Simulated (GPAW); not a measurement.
Runs of GPAW 26.7.0 on CuI (Marshite). The structure is cubic, space group F-43m (No. 216). The conventional cell has a = 6.063 Å, b = 6.063 Å, c = 6.063 Å, α = 90.00°, β = 90.00°, γ = 90.00°. I (site symmetry -43m) is surrounded by 4 Cu at 2.63 Å. Cu (site symmetry -43m) has 4 I at 2.63 Å as nearest neighbours. 

```csv
task,level,potentials or basis,cell,smearing,eigensolver,optimizer,fmax,max steps,convergence,gap on the mesh (eV),pressure (GPa)
single point,RPBE,"the program's PAW data sets (release 1.2.1) made for this functional, pw",as given,gaussian 0.1 eV,-,-,-,-,-,1.28,3.0
relaxation of cell and atoms,BLYP,"PAW data sets generated in the run's folder for this functional, pw",relaxed,fermi-dirac 0.05 eV,davidson,BFGS,0.05 eV/Å,100,density=1e-05 forces=0.0001,0.93,0.0
single point,PBEsol,"PAW data sets generated in the run's folder for this functional, pw",as given,gaussian 0.02 eV,-,-,-,-,-,1.03,(a)
band structure,r2SCAN,"GPAW PAW data sets (gpaw-data 1.2.1), pw",as given,fermi-dirac 0.05 eV,-,-,-,-,-,1.60,-0.3
single point,LDA,"the program's PAW data sets (release 1.2.1) made for this functional, pw",as given,gaussian 0.02 eV,-,-,-,-,-,(b),(c)
```

Alike in all rows: no spin polarisation; k mesh 8 × 8 × 8; cutoff (eV) 600.

Problem. Fill in the values left out.

Solution. (a) -1.9; (b) 0.96; (c) -3.9.

Caveats: with this Cu data set, volumes or pressures lay over 1.5 % or 2 GPa off other programs in two to four cells of ten; spin-orbit coupling is left out, which moves the levels of the heavy elements; the real-space grid changes only in steps as the cell moves (some runs); the PAW data sets were made with another functional, which shifts forces and pressure a little (some runs).

A k mesh can miss the band edges, and the runs leave out spin-orbit coupling on I.

Runs at the PBE level aren't shown here.

Wall times with 2 atoms in the input: LDA single point, 17 s; RPBE single point, 18 s; PBEsol single point, 23 s; BLYP cell relaxation, 75 s; r2SCAN band structure, 3.5 min. They ran on one thread of Arm Neoverse V1. This isn't a like-for-like benchmark. The hosts were shared, so the times are rough.
